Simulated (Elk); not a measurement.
An Elk run on GdRh with settings drawn from a wide range, so not all are converged; totals and levels move with the basis, and no second program has checked them. All numbers below come from DFT, AM05, all-electron APW+lo, Dirac cores, scalar-relativistic bands in Elk 11.2.3 with local patches. Elk's input is in atomic units.

Command: `OMP_NUM_THREADS=1 elk` The run took 0.02 s on 1 thread of Intel(R) Xeon(R) Platinum 8375C CPU @ 2.90GHz (Ice Lake), with other jobs on the host, peak memory 0.03 GiB.

```
tasks
  0
  110
  115
  15
  195

xctype
  30

rgkmax
  6.5

gmaxvr
  12

lmaxapw
  7

lmaxo
  6

lmaxi
  2

nrmtscf
  2.5

nempty
  4

epspot
  1e-05

epsengy
  0.0001

maxscl
  60

swidth
  0.001

stype
  1

lradstp
  4

mixtype
  3

hmaxvr
  6

nxoapwlo
  1

reducebf
  0.5

spinpol
  .true.

tforce
  .true.

sppath
  './'

avec
  6.40347943999 0.00000000000 0.00000000000
  0.00000000000 6.40347943999 0.00000000000
  0.00000000000 0.00000000000 6.40347943999

atoms
  2
  'Gd.in'
  1
  0.000000000000 0.000000000000 0.000000000000   0.000 0.000 -1.000
  'Rh.in'
  1
  0.500000000000 0.500000000000 0.500000000000   0.000 0.000 0.000

ngridk
  7 7 7
```

Muffin-tin radii in the species files: Gd 2.56, Rh 2.38 bohr.

The geometry is COD entry 1523669, unchecked; take it as a test cell. The listed cell was then made from it by scaling, straining or moving an atom.

Problem. What does the run give?

Solution. It refused before any iteration.
```
Error(init0): requested spin-polarised run with spin-unpolarised
 exchange-correlation functional
```
